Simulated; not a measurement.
CdCl2, space group P1, a G0W0 quasiparticle calculation

With the program's Python interface.

Notebook, run cell by cell (the value of a cell's last expression is shown):

```python
import dft as az
from ase import Atoms
```

```python
params = {
    "functional": "pbesol",
    "smearing": "fixed",
}
```

```python
atoms = Atoms(
    ["Cd", "Cl", "Cl"],
    scaled_positions=[
        (0.83488, 0.15919, 0.99285),
        (0.33038, 0.16629, 0.26624),
        (0.82064, 0.66166, 0.72033),
    ],
    cell=[
        (4.11211, 0.0, 0.0),
        (0.00656, 4.1153, 0.0),
        (0.03773, 0.02233, 5.16705),
    ],
    pbc=True,
)
system = az.Crystal.from_ase(atoms)
```

```python
base = (
    system.calculation()
    .functional(params["functional"])
    .kpoints(3)
    .occupations(params["smearing"])
    .gw(empty_bands=60, screening_cutoff=150, quasiparticle_bands=("v2", "c2"))
)
events = []
out = base.session().plan().execute(on_event=events.append, runs_dir="gw_run")
gw = next(e["data"] for e in events if e["event"] == "gw_qp")
top = gw["frontier_bands"]["highest_filled_band"]
print(" k band    E_KS   Sigma_x  Sigma_c     Vxc      Z    E_QP (eV)")
for qp in gw["qp"]:
    print(f"{qp['ik']:2d} {qp['band']:4d} {qp['eps_ks_ev']:7.3f} {qp['sigma_x_ev']:9.3f} {qp['sigma_c_at_ks_ev']:8.3f} {qp['vxc_ev']:8.3f} {qp['z']:6.3f} {qp['e_qp_ev']:8.3f}")
for key, label in (("eps_ks_ev", "Kohn-Sham"), ("e_qp_ev", "G0W0")):
    filled = max(qp[key] for qp in gw["qp"] if qp["band"] <= top)
    empty = min(qp[key] for qp in gw["qp"] if qp["band"] > top)
    print(f"{label} gap on the mesh: {empty - filled:.3f} eV")
print("static dielectric eigenvalues (RPA, this mesh):", [round(e, 3) for e in gw["screening"][0]["eps_tensor_eigenvalues"]])
```

    DeckWarning: basis.ecutwfc = 420 eV, auto-derived from the records' recommended cutoffs: set by Cd (normal level)
     k band    E_KS   Sigma_x  Sigma_c     Vxc      Z    E_QP (eV)
     0   16   2.198   -22.554    3.058  -18.194  0.791    1.176
     0   17   2.201   -22.565    3.058  -18.206  0.791    1.179
     0   18   5.036    -8.325   -2.879  -12.607  0.835    6.202
     0   19   8.116    -5.338   -3.105   -9.664  0.846    9.143
     1   16   1.943   -22.108    3.108  -17.606  0.790    0.851
     1   17   1.945   -22.110    3.108  -17.607  0.790    0.853
     1   18   6.142    -9.828   -2.870  -14.371  0.826    7.513
     1   19   8.167    -6.126   -3.175  -10.635  0.840    9.280
     2   16   1.563   -21.699    2.978  -17.430  0.791    0.549
     2   17   2.034   -22.047    3.130  -17.505  0.789    0.930
     2   18   6.571    -9.451   -3.011  -14.225  0.826    8.015
     2   19   9.366    -5.978   -3.185  -10.548  0.838   10.518
     3   16   1.943   -21.805    3.148  -17.206  0.789    0.809
     3   17   1.993   -21.957    3.017  -17.625  0.790    0.962
     3   18   6.501    -9.106   -3.053  -13.972  0.829    7.991
     3   19   9.488    -5.931   -3.311  -10.582  0.837   10.601
     4   16   1.944   -21.838    3.132  -17.273  0.789    0.823
     4   17   1.984   -21.956    3.027  -17.603  0.790    0.945
     4   18   6.493    -9.085   -3.053  -13.948  0.829    7.981
     4   19   9.512    -5.947   -3.314  -10.604  0.837   10.627
     5   16   1.567   -21.703    2.979  -17.431  0.791    0.551
     5   17   2.036   -22.047    3.130  -17.504  0.789    0.930
     5   18   6.567    -9.444   -3.012  -14.217  0.826    8.011
     5   19   9.366    -5.990   -3.184  -10.560  0.838   10.519
     6   16   1.944   -21.781    3.157  -17.163  0.789    0.802
     6   17   1.993   -21.963    3.011  -17.644  0.790    0.968
     6   18   6.500    -9.115   -3.052  -13.981  0.829    7.991
     6   19   9.484    -5.924   -3.308  -10.570  0.837   10.595
     7   16   1.951   -21.847    3.135  -17.274  0.789    0.827
     7   17   1.976   -21.970    3.020  -17.631  0.790    0.942
     7   18   6.481    -9.072   -3.052  -13.933  0.829    7.968
     7   19   9.531    -5.952   -3.315  -10.611  0.837   10.646
     8   16   1.315   -21.262    3.007  -16.910  0.789    0.263
     8   17   1.830   -21.155    3.119  -16.526  0.788    0.652
     8   18   7.404    -9.264   -3.108  -14.264  0.826    8.951
     8   19   9.055    -6.029   -3.178  -10.649  0.841   10.259
     9   16   1.552   -21.153    3.069  -16.633  0.789    0.418
     9   17   1.819   -21.571    3.121  -16.976  0.790    0.666
     9   18   7.592    -9.977   -3.153  -15.221  0.822    9.292
     9   19   9.613    -5.735   -3.252  -10.374  0.839   10.767
    10   16   1.523   -21.189    3.059  -16.691  0.789    0.398
    10   17   1.834   -21.518    3.122  -16.918  0.789    0.678
    10   18   7.650   -10.102   -3.167  -15.386  0.821    9.369
    10   19   9.590    -5.772   -3.244  -10.416  0.839   10.755
    11   16   1.308   -21.257    3.004  -16.910  0.789    0.258
    11   17   1.829   -21.152    3.119  -16.523  0.788    0.650
    11   18   7.403    -9.254   -3.108  -14.252  0.826    8.949
    11   19   9.088    -6.162   -3.199  -10.873  0.841   10.349
    12   16   1.546   -21.171    3.066  -16.659  0.789    0.415
    12   17   1.825   -21.554    3.120  -16.960  0.789    0.673
    12   18   7.612   -10.021   -3.158  -15.280  0.821    9.320
    12   19   9.605    -5.749   -3.248  -10.388  0.839   10.762
    13   16   1.536   -21.182    3.063  -16.676  0.789    0.408
    13   17   1.829   -21.537    3.121  -16.940  0.789    0.675
    13   18   7.632   -10.063   -3.162  -15.335  0.821    9.345
    13   19   9.594    -5.762   -3.245  -10.401  0.839   10.755
    Kohn-Sham gap on the mesh: 2.835 eV
    G0W0 gap on the mesh: 5.023 eV
    static dielectric eigenvalues (RPA, this mesh): [2.893, 3.389, 3.393]

Reading the output:
- Absolute energies stand on the zero of these potentials, so only differences at equal settings mean something. A total without «per atom» is that of the cell as typed.
- Within a few hundredths of an angstrom the cell has the higher group C2; the lower one is a small distortion.
- This cell is a computed structure, which may not be the phase found in nature.
- Warnings are shown shortened and without file and line.
- Mesh, empty bands and screening cutoff are small, so the quasiparticle gap isn't converged, and it is read on the mesh points alone. Spin-orbit coupling is left out, which matters for heavy elements.
- Run time: 2.1 min on 1 thread of Arm Neoverse V2 (shared host), peak memory 0.54 GiB.

(Lines on the test bed's own set-up are left out of the output.)
